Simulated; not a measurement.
**MoSe2: response to strain**

Aim: deform MoSe2 (equal xx and yy strain of +2 %) and compute stress, forces and field gradients with LAPW, PAW and all-electron datasets made for the crystal.

Computed with an electronic-structure code (DFT LDA, scalar-relativistic, unless a step's input says otherwise).

### Step 1. Starting point

Symmetry: R3m, No. 160, trigonal system. Conventional cell: a = 3.292 Å, b = 3.292 Å, c = 19.392 Å, α = 90.00°, β = 90.00°, γ = 120.00°. Mo (site symmetry 3m) is surrounded by 6 Se at 2.49 Å. Se (site symmetry 3m) has 3 Mo at 2.49 Å as nearest neighbours.

Structure file:

```cif
data_structure
_symmetry_space_group_name_H-M 'P 1'
_symmetry_Int_Tables_number 1
_cell_length_a 6.7376
_cell_length_b 6.7376
_cell_length_c 6.7376
_cell_angle_alpha 28.281
_cell_angle_beta 28.281
_cell_angle_gamma 28.281
_cell_volume 60.67
loop_
_atom_site_label
_atom_site_type_symbol
_atom_site_fract_x
_atom_site_fract_y
_atom_site_fract_z
_atom_site_occupancy
Mo1 Mo 0.66670 0.66670 0.66670 1
Se1 Se 0.25037 0.25037 0.25037 1
Se2 Se 0.41670 0.41670 0.41670 1
```

Atoms are numbered in the order of the input: Mo1, Se2, Se3.

### Step 2. The deformed structure

Space group R3m before, R3m after.

### Step 3. Full-potential LAPW

Contents of input.yaml:

```yaml
crystal:
  lattice:
    - [1.6789209652, 0.9693254712, 6.464]
    - [-1.6789209652, 0.9693254712, 6.464]
    - [0.0, -1.9386509425, 6.464]
  atoms:
    - { symbol: Mo, position: [0.6667, 0.6667, 0.6667] }
    - { symbol: Se, position: [0.2503666667, 0.2503666667, 0.2503666667] }
    - { symbol: Se, position: [0.4167, 0.4167, 0.4167] }
kpoints:
  mp_grid: { grid: [13, 13, 13] }
  band_path:
    path:
      - [0.0, 0.0, 0.0]
      - [-0.5, -0.5, -0.5]
      - [-0.5, -0.1816581738, -0.8183418262]
      - [-0.1816581738, 0.1816581738, -0.5]
      - [0.0, 0.0, -0.5]
      - [0.0, 0.0, 0.0]
      - [0.0, 0.3408290869, -0.3408290869]
      - [-0.3408290869, 0.0, -0.6591709131]
      - [-0.5, 0.0, -0.5]
    npoints: 5
scf:
  occupations: { method: fermi_dirac, width: 0.08 }
hamiltonian:
  xc: lda
  pseudopotentials: { kind: all_electron, lapw: { basis_error: 0.001 } }
output:
  forces: true
  stress: true
  eigenvalues: true
```

Run with:

```sh
dft run input.yaml --threads 1 --pin off --max-ram 6144MiB --backend cpu --events-out ev --progress --plain --runs-dir out
```

Output, shortened:

```text
LAPW: plane waves up to 8.684 Å⁻¹, error target 1.0e-3 eV per atom; small_component_spin mean_spin; Se in spheres of 1.242 Å, 24 of its electrons in bands, Dirac shells []; Mo in spheres of 1.277 Å, 30 of its electrons in bands, Dirac shells []
[...]
Pseudopotentials: kind: all_electron
Pseudopotential: Mo, LAPW, valence charge 30, Koelling and Harmon's equation, gaussian nucleus
Pseudopotential: Se, LAPW, valence charge 24, Koelling and Harmon's equation, gaussian nucleus
Functional definition: SPW92
[...]
Crystal: 3 atoms, lattice volume = 63.118 Å³
Basis set: ecut = 287.34808566584724 eV, 713 PW (Γ), FFT grids on a1−a3, a2−a3, a3, exchange–correlation at level 2
Bands: 47, of which v1, the nominal top of the filled ones, is band 39 counted from 1 (38 counted from 0)
Symmetry: 6 space group operations
Space group: R3m (ITA 160), of the structure as read, at distance tolerance 4.0e-5 Å
k-points: 231 of 2197 (time reversal used)
[...]
SCF iter   1: F=—  HF=-242147.856382 eV  |F-HF|=—  |Δ(HF+E_count)|=         —  Δρ=5.13e-2  dr2=2.35e0  ethr=3.01e-3  ⟨swp⟩=2.0  Hψ=67322  notcnv=0
[...]
the basis was enlarged: its passes take 169.2 KiB over the memory plan, 1 of 1 planned eigensolver slots
[...]
SCF iter  11: F=-242146.835360 eV  HF=-242146.835360 eV  |F-HF|=5.82e-10  |Δ(HF+E_count)|=   2.57e-8  Δρ=2.95e-6  dr2=8.33e-9  ethr=1.04e-10  ⟨swp⟩=2.1  Hψ=32165  notcnv=0
[...]
NSCF: frozen V_eff on 41 k-points
SCF converged after 11 iterations
Free energy (F): -242146.835360 eV
[...]
E sigma→0 (E₀):  -242146.835179 eV
Entropy (-TS):   -0.000360 eV (-0.120 meV/atom)
Fermi energy:    12.902797 eV
[...]
--- Forces (eV/Å), atoms counted from 1 ---
  atom   1  Mo     0.00000000    -0.00000000     0.09674866
  atom   2  Se     0.00000000     0.00000000    -0.20115591
  atom   3  Se     0.00000000    -0.00000000     0.10441667
[...]
--- Stress (GPa, compression-positive) ---
       -6.476806       0.000000      -0.000000
        0.000000      -6.476806      -0.000000
       -0.000000      -0.000000      -0.088796
  P = ⅓ Tr σ = -4.3475 GPa (-43.475 kbar)
--- Band table (eV; the first three rows and the last of 231) ---
[...]
```

Wall time 3.8 min (1 thread of Intel Xeon Platinum 8488C (Sapphire Rapids), shared host); peak memory 1.2 GiB.

This run gives: pressure -4.35 GPa; gap 0.62 eV, indirect from T to S0–S2; largest force 0.201 eV/Å.

### Step 4. PAW on the default files

Contents of input.yaml:

```yaml
crystal:
  lattice:
    - [1.6789209652, 0.9693254712, 6.464]
    - [-1.6789209652, 0.9693254712, 6.464]
    - [0.0, -1.9386509425, 6.464]
  atoms:
    - { symbol: Mo, position: [0.6667, 0.6667, 0.6667] }
    - { symbol: Se, position: [0.2503666667, 0.2503666667, 0.2503666667] }
    - { symbol: Se, position: [0.4167, 0.4167, 0.4167] }
kpoints:
  mp_grid: { grid: [13, 13, 13] }
scf:
  occupations: { method: fermi_dirac, width: 0.08 }
hamiltonian:
  xc: lda
  pseudopotentials: { kind: paw }
output:
  forces: true
  stress: true
  eigenvalues: true
  efg: { contact_densities: true }
```

Run with:

```sh
dft run input.yaml --threads 1 --pin off --max-ram 6144MiB --backend cpu --events-out ev --progress --plain --runs-dir out
```

Output, shortened:

```text
[...]
Mo: output.efg is read without spin–orbit coupling, which moves field gradients at and beside such atoms by some per cent and up to a factor of two; PAW files take it under magnetization.noncollinear and magnetization.spin_orbit
[...]
Pseudopotentials: kind: paw
Pseudopotential: Mo, paw, valence charge 14, recommended cutoff 420 eV (normal)
Pseudopotential: Se, paw, valence charge 16, recommended cutoff 420 eV (normal)
[... 1 set-up line as earlier in the session ...]
[...]
Crystal: 3 atoms, lattice volume = 63.118 Å³
Basis set: ecut = 420 eV, 1245 PW (Γ), FFT grids on a1−a3, a2−a3, a3
Bands: 28, of which v1, the nominal top of the filled ones, is band 23 counted from 1 (22 counted from 0)
[... 2 set-up lines as earlier in the session ...]
k-points: 231 of 2197 (time reversal used)
[...]
  atom   1  Mo     0.00000000    -0.00000000     0.09646374
  atom   2  Se     0.00000000     0.00000000    -0.19737545
  atom   3  Se     0.00000000    -0.00000000     0.10080669
[...]
--- Stress (GPa, compression-positive) ---
       -6.505263      -0.000000       0.000000
        0.000000      -6.505263      -0.000000
        0.000000      -0.000000      -0.123255
  P = ⅓ Tr σ = -4.3779 GPa (-43.779 kbar)
--- PAW observables at the nuclei: V_zz in 10²¹ V/m², potentials from the cell's mean, atoms counted from 1 ---
  atom   1  Mo V_zz =    -8.531670   η = 0.0000   by run symmetry: allowed
            electrostatic potential = -6352.006234 V   contact ρ = 592706.944978 e/Å³
  atom   2  Se V_zz =   -10.952260   η = 0.0000   by run symmetry: allowed
            electrostatic potential = -4713.289520 V   contact ρ = 261632.160466 e/Å³
  atom   3  Se V_zz =   -11.116547   η = 0.0000   by run symmetry: allowed
            electrostatic potential = -4713.286516 V   contact ρ = 261632.242075 e/Å³
--- Band table (eV; the first three rows and the last of 231) ---
[...]
```

Run time: 23 s. Hardware: 1 thread of Intel Xeon Platinum 8488C (Sapphire Rapids), shared host; peak memory 0.64 GiB.

In short: pressure -4.38 GPa; gap on the k mesh 0.69 eV (an odd mesh misses the zone boundary); largest force 0.197 eV/Å; Vzz Mo1 -8.53 (η = 0.00), Se2 -10.95 (η = 0.00), Se3 -11.12 (η = 0.00) (10²¹ V/m²).

### Step 5. Datasets made for this crystal

input.yaml, as its differences from that of step 4:

```diff
@@ -15,3 +15,3 @@
   xc: lda
-  pseudopotentials: { kind: paw }
+  pseudopotentials: { kind: all_electron, datasets: crystal }
 output:
```

Run with:

```sh
dft run input.yaml --threads 1 --pin off --max-ram 6144MiB --backend cpu --events-out ev --progress --plain --runs-dir out
```

Output, shortened:

```text
[...]
band count auto-derived: 15 (N_el = 18.0; filled up to band 9; 13 by the electrons, moments and atoms)
Mo: output.efg is read without spin–orbit coupling, which moves field gradients at and beside such atoms by some per cent and up to a factor of two; PAW files take it under magnetization.noncollinear and magnetization.spin_orbit
[...]
[... 1 set-up line as earlier in the session ...]
Pseudopotential: Mo, paw, valence charge 14, recommended cutoff 280 eV (normal), Koelling and Harmon's equation, gaussian nucleus
Pseudopotential: Se, paw, valence charge 16, recommended cutoff 280 eV (normal), Koelling and Harmon's equation, gaussian nucleus
[... 1 set-up line as earlier in the session ...]
[...]
Crystal: 3 atoms, lattice volume = 63.118 Å³
Basis set: ecut = 280 eV, 671 PW (Γ), FFT grids on a1−a3, a2−a3, a3
Bands: 15, of which v1, the nominal top of the filled ones, is band 9 counted from 1 (8 counted from 0)
[...]
       -6.479414       0.000000       0.000000
        0.000000      -6.479414      -0.000000
       -0.000000      -0.000000      -0.090747
  P = ⅓ Tr σ = -4.3499 GPa (-43.499 kbar)
  It holds what live shells' own plane waves past their cutoff add
--- PAW observables at the nuclei: V_zz in 10²¹ V/m², potentials from the cell's mean, atoms counted from 1 ---
  atom   1  Mo V_zz =    -8.649206   η = 0.0000   by run symmetry: allowed
            electrostatic potential = -6348.041144 V   contact ρ = 592748.589431 e/Å³
  atom   2  Se V_zz =   -11.082180   η = 0.0000   by run symmetry: allowed
            electrostatic potential = -4709.766944 V   contact ρ = 261697.848308 e/Å³
  atom   3  Se V_zz =   -11.235916   η = 0.0000   by run symmetry: allowed
            electrostatic potential = -4709.766205 V   contact ρ = 261697.912866 e/Å³
--- Band table (eV; the first three rows and the last of 231) ---
  k-point 0: bands = ["-2.2801", "-0.8564", "6.1490", "9.6628", "9.6628", "10.6705", "10.6705", "11.6584", "11.8556", "14.7581", "14.7581", "15.2211", "15.2211"]
[...]
```

Run time: 56 s. Hardware: 1 thread of Intel Xeon Platinum 8488C (Sapphire Rapids), shared host; peak memory 1.5 GiB.

Read from it: pressure -4.35 GPa; gap on the k mesh 0.69 eV (an odd mesh misses the zone boundary); largest force 0.202 eV/Å; Vzz Mo1 -8.65 (η = 0.00), Se2 -11.08 (η = 0.00), Se3 -11.24 (η = 0.00) (10²¹ V/m²).

### Step 6. Stress and forces compared

Stress (GPa, compression positive):

```
          method     xx     yy     zz    yz    xz    xy
            LAPW  -6.48  -6.48  -0.09  0.00  0.00  0.00
             PAW  -6.51  -6.51  -0.12  0.00  0.00  0.00
crystal datasets  -6.48  -6.48  -0.09  0.00  0.00  0.00
```

Forces (eV/Å):

```
atom  LAPW x  LAPW y  LAPW z  PAW x  PAW y   PAW z  crystal datasets x  crystal datasets y  crystal datasets z
 Mo1   0.000   0.000   0.097  0.000  0.000   0.096               0.000               0.000               0.097
 Se2   0.000   0.000  -0.201  0.000  0.000  -0.197               0.000               0.000              -0.202
 Se3   0.000   0.000   0.104  0.000  0.000   0.101               0.000               0.000               0.105
```

```
          method  pressure (GPa)  gap on the k mesh (eV)  largest force (eV/Å)  Vzz Mo1 (10²¹ V/m²)  Vzz Se2 (10²¹ V/m²)  Vzz Se3 (10²¹ V/m²)  SCF cycles, all passes
            LAPW           -4.35                    0.69                 0.201                    –                    –                    –                      11
             PAW           -4.38                    0.69                 0.197                -8.53               -10.95               -11.12                       7
crystal datasets           -4.35                    0.69                 0.202                -8.65               -11.08               -11.24                      11
```

### Step 7. Outcome

```
                                 quantity                                              value
                                 pressure  LAPW -4.35, PAW -4.38, crystal datasets -4.35 GPa
largest shear or deviatoric stress (LAPW)                                           4.26 GPa
```

The largest part of the stress beyond the pressure is 4.26 GPa in size, in the zz component; the atoms are carried along and not relaxed. No run of the undeformed cell stands beside it, so the pressure holds what the given cell had before the change. PAW: stress within 0.03 GPa of LAPW, forces within 4 meV/Å. Crystal datasets: stress within 0.01 GPa of LAPW, forces within 1 meV/Å.
